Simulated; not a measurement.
The system is SrFe2As2.

```
Sr As Fe
1.0
     0.00000    2.78915    6.14825
     2.75875    0.00000    6.14825
     2.75875    2.78915    0.00000
Sr As Fe
1 2 2
Direct
  0.00000 0.00000 0.00000
  0.63880 0.63880 0.36120
  0.36120 0.36120 0.63880
  0.25000 0.25000 0.25000
  0.75000 0.75000 0.75000
```

- Program: an electronic-structure code
- Task: relaxation of cell and atoms
- Functional: revPBE
- Potentials or basis: built-in PAW
- Cutoff: 420 eV (not typed: the program's choice for these potentials)
- k mesh: 7 × 7 × 7
- Occupations: fermi-dirac, width 0.05 eV
- Spin: collinear spin, ferromagnetic start
- Starting moments: [0.0, 0.0, 0.0, 3.0, 3.0] μB

At the start: volume 18.92 Å³/atom.

Problem. Where does the relaxation end?

Solution. It ends after 8 steps and the volume is 19.58 Å³/atom (+3.5 %); space group I4/mmm (No. 139, to 0.05 Å); moment 4.45 μB per cell.

The path:
```
step  energy change (eV)  largest force (eV/Å)  volume (Å³)
   1              0.0000                0.0873        94.62
   2             -0.0122                0.2687        97.01
   3             -0.0265                0.0418        98.99
   4             -0.0299                0.0217        98.11
   5             -0.0314                0.0125        97.73
   6             -0.0321                0.0027        97.70
   7             -0.0322                0.0042        97.90
   8             -0.0332                0.0046        97.90
```

Final structure:
```
Sr As Fe
1.0
     0.00000    2.76363    6.40990
     2.76319    0.00000    6.40990
     2.76319    2.76363    0.00000
Sr As Fe
1 2 2
Direct
  0.00000 0.00000 0.00000
  0.63704 0.63704 0.36296
  0.36296 0.36296 0.63704
  0.25000 0.25000 0.25000
  0.75000 0.75000 0.75000
```

Caveat: the plane-wave basis is chosen anew once the cell has moved, so the energies of steps on either side of that aren't comparable; only a ferromagnetic start was run, and an antiferromagnetic order may lie lower in energy; the PAW data sets come from PBE, with cores solved anew for the run's functional, which leaves a small shift of forces and pressure.

Time and hardware: the revPBE cell relaxation behind this (5 atoms in its input) needed 2 min of wall time on 2 threads of Intel Xeon Platinum 8488C (Sapphire Rapids), with a peak memory of 0.78 GiB. Launch command: `dft run input.yaml --threads 2 --pin off --max-ram 5632MiB --backend cpu --events-out ev --progress --plain --runs-dir out`. The host was shared, so the time is rough. The program was a development build.
